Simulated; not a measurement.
## Ba₂NCl (R-3m): G0W0 against its settings

Ba₂NCl (R-3m) from a database structure, relaxed with r2SCAN; one-shot G0W0 without spin-orbit coupling. (Simulation; spin polarisation is off.)

Space group R-3m:H (No. 166). a = 4.103 Å, b = 4.103 Å, c = 22.870 Å, α = 90.00°, β = 90.00°, γ = 120.00°
```csv
atom,site,symmetry,x,y,z
Ba,6c,3m,0.0000,0.0000,0.2310
N,3b,-3m,0.3333,0.6667,0.1667
Cl,3a,-3m,0.0000,0.0000,0.0000
```

Gaps are read over the mesh points alone. G0W0 here is at a finite number of bands, screening cutoff and k mesh, not at the basis limit.
```json
{"start": "r2SCAN", "potentials": "PAW", "frequency model": "contour deformation", "mesh": "4×4×4", "empty bands": "180", "screening cutoff (eV)": "80", "Kohn-Sham gap (eV)": "1.26", "G0W0 gap (eV)": "1.79", "rough cost": "7 core-minutes"}
{"start": "r2SCAN", "potentials": "PAW", "frequency model": "contour deformation", "mesh": "4×4×4", "empty bands": "418", "screening cutoff (eV)": "140", "Kohn-Sham gap (eV)": "1.26", "G0W0 gap (eV)": "1.94", "rough cost": "27 core-minutes"}
{"start": "HSE06", "potentials": "PAW", "frequency model": "contour deformation", "mesh": "4×4×4", "empty bands": "418", "screening cutoff (eV)": "140", "Kohn-Sham gap (eV)": "1.94", "G0W0 gap (eV)": "2.28", "rough cost": "40 core-minutes"}
```

The quasiparticle gap on this mesh is 1.94 eV (direct at F), against 1.26 eV from r2SCAN: +0.68 eV. Renormalisation factors Z lie between 0.71 and 0.81.

Raising bands and cutoff together moves the gap by +0.15 eV (80 to 140 eV); the last step is still large, so the basis limit isn't reached. Starting from HSE06 (1.94 eV against r2SCAN's 1.26 eV) gives 2.28 eV, +0.34 eV from G0W0@r2SCAN at the same screening cutoff. r2SCAN runs take a wave cutoff of 500 eV.

Hardware used for the timed runs behind this: 2 threads of Arm Neoverse V1. The hosts were shared with other jobs. The program was a development build.
